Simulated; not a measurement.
# GaP (F-43m): further runs

Aim: see how the results for GaP move with the level of theory and the settings. Levels: PBE, LDA. Tasks: band structure.

Program: an electronic-structure code. These are calculated values, not measurements. Logs are shortened: lines on timing, memory, paths and dates and some standing lists are left out, and cuts for length are marked.

**Measured values to compare with.**

“Stacking defects in GaP nanowires: Electronic structure and optical properties”, 2018, arxiv:1810.01194 quotes, for a bulk crystal of GaP at 10 K: band gap 2.34 eV (indirect).

The runs below are set against these values where they give the same quantity.

### Step 1. Starting point

The structure is cubic, space group F-43m (No. 216). Conventional cell: a = 5.451 Å, b = 5.451 Å, c = 5.451 Å, α = 90.00°, β = 90.00°, γ = 90.00°. Ga (site symmetry -43m) is surrounded by 4 P at 2.36 Å. Around P (site symmetry -43m) lie 4 Ga at 2.36 Å.

### Step 2. Band structure, PBE, spin-orbit coupling, no magnetisation

input.yaml

```yaml
crystal:
  lattice:
    - [0.0, 2.72525, 2.72525]
    - [2.72525, 0.0, 2.72525]
    - [2.72525, 2.72525, 0.0]
  atoms:
    - { symbol: Ga, position: [0.0, 0.0, 0.0] }
    - { symbol: P, position: [0.75, 0.75, 0.75] }
hamiltonian:
  xc: pbe
  pseudopotentials: { kind: paw_fr }
magnetization:
  noncollinear: true
  spin_orbit: true
kpoints:
  mp_grid: { grid: [6, 6, 6] }
  band_path:
    path:
      - [[0.0, 0.0, 0.0], [0.5, 0.0, 0.5], [0.5, 0.25, 0.75], [0.375, 0.375, 0.75], [0.0, 0.0, 0.0], [0.5, 0.5, 0.5], [0.625, 0.25, 0.625], [0.5, 0.25, 0.75], [0.5, 0.5, 0.5], [0.375, 0.375, 0.75]]
      - [[0.625, 0.25, 0.625], [0.5, 0.0, 0.5]]
    npoints: 14
scf:
  occupations: { method: fermi_dirac, width: 0.05 }
  n_extra_bands: 6
output:
  forces: true
  stress: true
  eigenvalues: true
  fatbands: false
```

Potentials or basis: built-in PAW.

Launch:

```bash
> dft run input.yaml --threads 2 --pin off --max-ram 5632MiB --backend cpu --events-out ev --progress --plain --runs-dir out
```

Output:

```text
Warning: RAYON_NUM_THREADS=2 ignored (pool sized by the plan → 2); use --threads N
scf.n_extra_bands = 6 over 18 filled bands (N_el = 18.0): the run solves 24 bands
Engine: dft, x86_64-unknown-linux-gnu
Pseudopotentials: kind: paw_fr
Pseudopotential: Ga, paw_fr, valence charge 13, recommended cutoff 420 eV (normal), Ga.paw#standard-fr
Pseudopotential: P, paw_fr, valence charge 5, recommended cutoff 420 eV (normal), P.paw#standard-fr
Functional definition: PBE
  parameter kappa = 0.804
  parameter beta = 0.06672455060314922
  exchange = pbe_x(kappa = kappa, mu = beta*pi^2/3)
  correlation = pbe_c(beta = beta)
non-collinear run that drives no moment, with spin-orbit: no starting moment large enough to seed its density (crystal.atoms[].spin), no starting occupations that ask for one, no magnetisation constraint and no magnetic field, so the semilocal B_xc is pinned to zero
Crystal: 2 atoms, lattice volume = 40.481 Å³
Basis set: ecut = 420 eV, 749 PW (Γ), exchange–correlation on 54×54×54 points (8 copies of the dense FFT grid, shifted against one another)
Bands: 24, of which v1, the nominal top of the filled ones, is band 18 counted from 1 (17 counted from 0)
Symmetry: 24 space group operations + 24 with time reversal
Magnetic group: BNS 216.75 (UNI 1577), of the structure as read, at distance tolerance 3.4e-5 Å
k-points: 16 of 216 (time reversal used)
Projection manifold: j_resolved (fully-relativistic pseudo-atomic orbitals)
Non-local potential: Ga, projectors of the file, l = 0: 2, l = 1: 4, l = 2: 6, l = 3: 2
Non-local potential: P, projectors of the file, l = 0: 2, l = 1: 4, l = 2: 4
PAW form: soft (Blöchl's): semilocal exchange-correlation on the pseudo side does not see the compensation charge
PAW one-centre angular grid: Ga, 590 points (default); XC on 64 Gauss nodes
PAW one-centre angular grid: P, 110 points (default); XC on 64 Gauss nodes
Initial density: superposition of atomic densities (chi_scale 0.1, normalization cell, long waves kept (reshape's long-wave potential 0.00 eV rms))
Initial wavefunctions: pseudopotential atomic-orbital guess
Functional: x = pbe(κ = 0.804, μ = 0.2195149727645171), c = pbe(β = 0.06672455060314922)
SCF iter   1: F=—  HF=-4539.778450 eV  |F-HF|=—  |Δ(HF+E_count)|=         —  Δρ=4.28e-2  dr2=6.86e-1  dr2_m=0.00e0 (ungated)  ethr=3.10e-3  |M|=0.00e0 ∫|m|=0.00e0 μB  |m|>n=0.0e0 m-floor=0.0e0 τ_xc=0.0e0  β_m=0.30  ⟨swp⟩=7.4  Hψ=2303  notcnv=0
preconditioner: auto → none  [insulator: Δε(μ)=1.907 eV  Ē_g=14.618 eV  σ=0.050 eV  W_gap=1.00  n_scr=14 (ndim 8)  ℏωp=24.8 eV  f_vac=0.000  D(μ)=0.00/eV (n_scr^D=0)  ε∞_Penn≈3.9]
SCF iter   2: F=—  HF=-4539.649889 eV  |F-HF|=—  |Δ(HF+E_count)|=   1.29e-1  Δρ=2.74e-2  dr2=2.18e-1  dr2_m=0.00e0 (ungated)  ethr=3.10e-3  |M|=0.00e0 ∫|m|=0.00e0 μB  |m|>n=0.0e0 m-floor=0.0e0 τ_xc=0.0e0  β_m=0.47  ⟨swp⟩=2.0  Hψ=591  notcnv=0  defer=22
SCF iter   3: F=—  HF=-4539.617984 eV  |F-HF|=—  |Δ(HF+E_count)|=   3.19e-2  Δρ=6.90e-3  dr2=1.08e-2  dr2_m=0.00e0 (ungated)  ethr=1.21e-3  |M|=0.00e0 ∫|m|=0.00e0 μB  |m|>n=0.0e0 m-floor=0.0e0 τ_xc=0.0e0  β_m=0.55  ⟨swp⟩=2.1  Hψ=483  notcnv=0  defer=22
SCF iter   4: F=—  HF=-4539.618111 eV  |F-HF|=—  |Δ(HF+E_count)|=   1.27e-4  Δρ=1.19e-3  dr2=2.00e-4  dr2_m=0.00e0 (ungated)  ethr=6.01e-5  |M|=0.00e0 ∫|m|=0.00e0 μB  |m|>n=0.0e0 m-floor=0.0e0 τ_xc=0.0e0  β_m=0.53  ⟨swp⟩=3.2  Hψ=738  notcnv=0  defer=22
SCF iter   5: F=—  HF=-4539.618113 eV  |F-HF|=—  |Δ(HF+E_count)|=   2.17e-6  Δρ=3.33e-4  dr2=2.43e-5  dr2_m=0.00e0 (ungated)  ethr=1.11e-6  |M|=0.00e0 ∫|m|=0.00e0 μB  |m|>n=0.0e0 m-floor=0.0e0 τ_xc=0.0e0  β_m=0.61  ⟨swp⟩=2.1  Hψ=621  notcnv=0  defer=22
SCF iter   6: F=—  HF=-4539.618131 eV  |F-HF|=—  |Δ(HF+E_count)|=   1.82e-5  Δρ=9.44e-5  dr2=1.64e-6  dr2_m=0.00e0 (ungated)  ethr=1.35e-7  |M|=0.00e0 ∫|m|=0.00e0 μB  |m|>n=0.0e0 m-floor=0.0e0 τ_xc=0.0e0  β_m=0.75  ⟨swp⟩=2.0  Hψ=663  notcnv=0  defer=22
SCF iter   7: F=-4539.618133 eV  HF=-4539.618133 eV  |F-HF|=1.07e-8  |Δ(HF+E_count)|=   1.67e-6  Δρ=8.16e-6  dr2=3.18e-8  dr2_m=0.00e0 (ungated)  ethr=5.56e-10  |M|=0.00e0 ∫|m|=0.00e0 μB  |m|>n=0.0e0 m-floor=0.0e0 τ_xc=0.0e0  ⟨swp⟩=8.2  Hψ=2137  notcnv=0
SCF 1 converged in 7 iterations: F = -4539.618133 eV  dr2 = 3.18e-8
NSCF: frozen V_eff on 142 k-points
SCF converged after 7 iterations
Magnetization: |M| = 0.0000 μB,  M = (+0.0000, +0.0000, +0.0000) μB
Absolute magnetization: 0.0000 μB (∫|m|)
  site 0: m = (+0.0000, +0.0000, +0.0000) μB, |m| = 0.0000 μB  (R = 0.97 Å)
  site 1: m = (+0.0000, +0.0000, +0.0000) μB, |m| = 0.0000 μB  (R = 0.97 Å)
Free energy (F): -4539.618133 eV
Harris-Foulkes:  -4539.618133 eV  (|F-HF|=1.07e-8)
Internal energy: -4539.618133 eV  (E = F + TS)
E sigma→0 (E₀):  -4539.618133 eV
Fermi energy:    7.903762 eV
--- Per-component energies (eV) ---
  E_band       = -58.161132
  E_kinetic    = 186.390807
  E_local      = -2200.475400  (includes V_loc(G=0)·N_el)
  E_nonlocal   = 458.989083
  E_hartree    = 1017.588699
  E_xc         = -130.795455
  E_vxc        = -119.049598  (∫ρ·V_xc dr)
  E_paw        = -2558.670819  (= ΣΔE_a)
  E_vpaw       = -419.198989  (= ΣTr[D̂ρ^β])
  E_aug_tail   = -0.000104  (compensation charges beyond the density's cutoff)
  E_ewald      = -1312.644944
  E_smearing   = -0.000000  (= −TS)
  E_closure    = -0.000000  (closes the sum)
  Σ components = -4539.618133   (vs F -4539.618133, Δ=0.00e0)
--- Forces (eV/Å), atoms counted from 1 ---
  atom   1  Ga    -0.00000000     0.00000000     0.00000000
  atom   2  P      0.00000000    -0.00000000     0.00000000
  max |Σ_I F_I| component: 7.40e-17 eV/Å
--- Stress (GPa, compression-positive) ---
        2.516958       0.000000       0.000000
       -0.000000       2.516958       0.000000
       -0.000000       0.000000       2.516958
  P = ⅓ Tr σ = 2.5170 GPa (25.170 kbar)
--- Band table (eV; the first three rows and the last of 16) ---
  k-point 0: bands = ["-7.6821", "-7.6821", "-7.6821", "-7.6821", "-7.2640", "-7.2640", "-7.1973", "-7.1973", "-7.1973", "-7.1973", "-5.4013", "-5.4013", "7.0353", "7.0353", "7.1197", "7.1197", "7.1197", "7.1197", "8.9193", "8.9193", "10.8603", "10.8603", "11.0276", "11.0276"]
  k-point 1: bands = ["-7.6871", "-7.6871", "-7.6830", "-7.6771", "-7.2667", "-7.2667", "-7.2054", "-7.2054", "-7.1946", "-7.1879", "-5.0447", "-5.0447", "4.7039", "4.7039", "6.6894", "6.6894", "6.7489", "6.7531", "9.5038", "9.5038", "11.4653", "11.4653", "11.5716", "11.5736"]
  k-point 2: bands = ["-7.6985", "-7.6985", "-7.6795", "-7.6736", "-7.2673", "-7.2673", "-7.2186", "-7.2186", "-7.1815", "-7.1749", "-4.0971", "-4.0971", "1.8831", "1.8831", "6.1501", "6.1501", "6.2158", "6.2194", "8.9893", "8.9893", "11.8583", "11.8583", "11.9343", "11.9364"]
  k-point 15: bands = ["-7.7446", "-7.7011", "-7.6553", "-7.6471", "-7.3176", "-7.2363", "-7.2031", "-7.1949", "-7.1862", "-7.1719", "-2.3665", "-2.3636", "0.4792", "0.4885", "3.7051", "3.7220", "3.8064", "3.8507", "10.5536", "10.5801", "10.7299", "10.7437", "14.6014", "14.6371"]
```

It took 22 s on 2 threads of Intel Xeon at 2.50GHz (Skylake/Cascade Lake), shared host; peak memory 0.44 GiB.

What came out:

| Property | Result |
| --- | --- |
| Free energy | -4539.6181 eV |
| Pressure | 2.5 GPa |
| Band gap on the k mesh | 1.62 eV, indirect (least direct gap 1.80 eV) |
| Band gap along the path | 1.56 eV, indirect (least direct gap 1.80 eV) |

Levels at the corners of the path, in eV from the valence-band top:
| point | band 14 | band 15 | band 16 | band 17 | band 18 | band 19 | band 20 | band 21 | band 22 | band 23 |
| --- | --- | --- | --- | --- | --- | --- | --- | --- | --- | --- |
| Γ | -0.08 | 0.00 | 0.00 | 0.00 | 0.00 | 1.80 | 1.80 | 3.74 | 3.74 | 3.91 |
| X | -6.78 | -2.73 | -2.73 | -2.70 | -2.70 | 1.62 | 1.62 | 1.79 | 1.79 | 10.50 |
| W | -6.57 | -3.61 | -3.60 | -3.47 | -3.42 | 4.67 | 4.67 | 4.82 | 4.85 | 6.01 |
| K | -6.57 | -3.98 | -3.96 | -2.29 | -2.28 | 2.15 | 2.16 | 4.77 | 4.77 | 8.18 |
| Γ | -0.08 | 0.00 | 0.00 | 0.00 | 0.00 | 1.80 | 1.80 | 3.74 | 3.74 | 3.91 |
| L | -6.66 | -1.18 | -1.18 | -1.11 | -1.11 | 1.64 | 1.64 | 4.65 | 4.65 | 4.71 |
| U | -6.57 | -3.98 | -3.96 | -2.29 | -2.28 | 2.15 | 2.16 | 4.77 | 4.77 | 8.18 |
| W | -6.57 | -3.61 | -3.60 | -3.47 | -3.42 | 4.67 | 4.67 | 4.82 | 4.85 | 6.01 |
| L | -6.66 | -1.18 | -1.18 | -1.11 | -1.11 | 1.64 | 1.64 | 4.65 | 4.65 | 4.71 |
| K | -6.57 | -3.98 | -3.96 | -2.29 | -2.28 | 2.15 | 2.16 | 4.77 | 4.77 | 8.18 |
| U | -6.57 | -3.98 | -3.96 | -2.29 | -2.28 | 2.15 | 2.16 | 4.77 | 4.77 | 8.18 |
| X | -6.78 | -2.73 | -2.73 | -2.70 | -2.70 | 1.62 | 1.62 | 1.79 | 1.79 | 10.50 |

Caveat: the k mesh misses the band edges, so the gap on the mesh is wider than the one along the path.

### Step 3. Band structure, LDA

input.yaml, as its differences from that of step 2:

```diff
@@ -9,9 +9,6 @@
 hamiltonian:
-  xc: pbe
-  pseudopotentials: { kind: paw_fr }
-magnetization:
-  noncollinear: true
-  spin_orbit: true
+  xc: lda
+  pseudopotentials: { kind: paw }
 kpoints:
-  mp_grid: { grid: [6, 6, 6] }
+  mp_grid: { grid: [8, 8, 8] }
   band_path:
@@ -28,2 +25,2 @@
   eigenvalues: true
-  fatbands: false
+  fatbands: true
```

Potentials or basis: built-in PAW.

Launch:

```bash
> dft run input.yaml --threads 2 --pin off --max-ram 5632MiB --backend cpu --events-out ev --progress --plain --runs-dir out
```

It took 12 s on 2 threads of Intel Xeon at 2.50GHz (Skylake/Cascade Lake), shared host; peak memory 0.32 GiB.

Results (log left out):

```yaml
Free_energy: -4433.7540 eV
Pressure: -2.7 GPa
Band_gap_on_the_k_mesh: 1.49 eV, indirect (least direct gap 1.61 eV)
Band_gap_along_the_path: 1.44 eV, indirect (least direct gap 1.61 eV)
```

Levels at the corners of the path, in eV from the valence-band top:
| point | band 7 | band 8 | band 9 | band 10 | band 11 | band 12 |
| --- | --- | --- | --- | --- | --- | --- |
| Γ | 0.00 | 0.00 | 0.00 | 1.61 | 3.79 | 3.79 |
| X | -6.85 | -2.71 | -2.71 | 1.50 | 1.68 | 10.43 |
| W | -6.64 | -3.62 | -3.47 | 4.59 | 4.76 | 5.96 |
| K | -6.64 | -3.99 | -2.28 | 2.04 | 4.68 | 8.10 |
| Γ | 0.00 | 0.00 | 0.00 | 1.61 | 3.79 | 3.79 |
| L | -6.72 | -1.13 | -1.13 | 1.50 | 4.62 | 4.62 |
| U | -6.64 | -3.99 | -2.28 | 2.04 | 4.68 | 8.10 |
| W | -6.64 | -3.62 | -3.47 | 4.59 | 4.76 | 5.96 |
| L | -6.72 | -1.13 | -1.13 | 1.50 | 4.62 | 4.62 |
| K | -6.64 | -3.99 | -2.28 | 2.04 | 4.68 | 8.10 |
| U | -6.64 | -3.99 | -2.28 | 2.04 | 4.68 | 8.10 |
| X | -6.85 | -2.71 | -2.71 | 1.50 | 1.68 | 10.43 |

Caveat: the k mesh misses the band edges, so the gap on the mesh is wider than the one along the path; the PAW data sets come from PBE, with cores solved anew for the run's functional, which leaves a small shift of forces and pressure.

### Step 4. Comparison with measurements

Step 2. A measured gap of GaP is 2.34 eV (indirect; 10 K; quoted in “Stacking defects in GaP nanowires: Electronic structure and optical properties”, 2018, arxiv:1810.01194); the calculated 1.56 eV misses it by -0.78 eV. The value is that of PBE, without temperature or zero-point motion. Semilocal functionals fall short of measured gaps as a rule.

Step 3. Against the measured gap of GaP, 2.34 eV (indirect; 10 K; quoted in “Stacking defects in GaP nanowires: Electronic structure and optical properties”, 2018, arxiv:1810.01194), the calculated 1.44 eV is off by -0.90 eV. Spin-orbit coupling on Ga is left out. The value is that of LDA, without temperature or zero-point motion. Semilocal functionals fall short of measured gaps as a rule.
